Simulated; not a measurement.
Task: a single point from a YAML input of TlPb, space group R-3m, with the program, Python API. Give the script and its output. Use: PBEsol, PAW, the default cutoff (420 eV here), 8×8×8 k-points, Fermi-Dirac smearing of 0.15 eV.

Contents of `tlpb.yaml`:
```yaml
crystal:
  lattice:
    - [1.743176, 1.006423, 5.813219]
    - [-1.743176, 1.006423, 5.813219]
    - [0.0, -2.012846, 5.813219]
  atoms:
    - { symbol: Tl, position: [0.5, 0.5, 0.5] }
    - { symbol: Pb, position: [0.0, 0.0, 0.0] }
kpoints:
  mp_grid: { kspacing: 0.3 }
hamiltonian:
  xc: pbesol
scf:
  occupations: { method: fermi_dirac, width: 0.15 }
output:
  stress: true
  eigenvalues: true
```

Script `yaml_run.py`:
```python
import warnings

import dft


def main() -> None:
    warnings.simplefilter('ignore', dft.DeckWarning)

    done = dft.Session.from_deck('tlpb.yaml').plan(threads=1).execute()
    report = done.report

    n_atoms = len(report['lattice']['sites'])
    print('F =', round(report['free_energy_ev'], 4), 'eV for', n_atoms, 'atoms')
    print('E(sigma -> 0) =', round(report['energy_sigma0_ev'], 4), 'eV, TS =', round(report['entropy_ts_ev'], 5), 'eV')
    print('closed by', report['closed_by'], 'after', report['n_iterations'], 'iterations')

    gap = None if 'band_edges_ev' not in report else report['band_edges_ev'][1] - report['band_edges_ev'][0]
    print('gap on the k mesh:', 'withheld (metal, or smearing too wide to tell)' if gap is None else f'{gap:.3f} eV')
    print('lowest empty less highest filled band, by band count:', round(report['gap_by_band_count_ev'], 3), 'eV')

    used = report['setup']
    print('cutoffs (eV):', used['ecut_ev'], used['ecutrho_ev'], ' FFT grid:', used['fft_dense'])
    print('cell volume {:.3f} A^3, {} symmetry operations'.format(used['cell_volume_ang3'], used['n_sym_ops']))

    terms = report['components']
    print({name: round(terms[name], 3) for name in ('e_kinetic', 'e_hartree', 'e_xc', 'e_local', 'e_nonlocal')})


if __name__ == '__main__':
    main()
```

```console
$ python yaml_run.py
F = -23050.6509 eV for 2 atoms
E(sigma -> 0) = -23050.6131 eV, TS = 0.07563 eV
closed by deck_thresholds after 6 iterations
gap on the k mesh: withheld (metal, or smearing too wide to tell)
lowest empty less highest filled band, by band count: -8.79 eV
cutoffs (eV): 420.0 1680.0  FFT grid: [24, 24, 45]
cell volume 61.191 A^3, 12 symmetry operations
{'e_kinetic': 621.818, 'e_hartree': 742.882, 'e_xc': -447.488, 'e_local': -1941.145, 'e_nonlocal': 670.751}
```

Notes:
- Absolute energies stand on the zero of these potentials, so only differences at equal settings mean something. A total without «per atom» is that of the cell as typed.
- The energy terms are those on the plane-wave grid, with the one-centre PAW part apart; the terms shown are only some of the summands, so they needn't add up to F.
- The mesh is modest for a metal, so energies can be off by several to tens of meV an atom and pressures by half a GPa or more; differences at equal mesh fare better.
- A gap by band count of zero or less means overlapping bands, a metal, and at an odd count of electrons it is no gap at all.
- This cell is a computed structure, which may not be the phase found in nature.
- Gaps and levels are Kohn-Sham values on a finite set of k-points, without spin-orbit coupling.
- Timing: 1.9 s on 1 thread of Intel(R) Xeon(R) 6975P-C (Granite Rapids), with other jobs on the host, peak memory 0.43 GiB.

(Lines on the test bed's own set-up are left out of the output.)
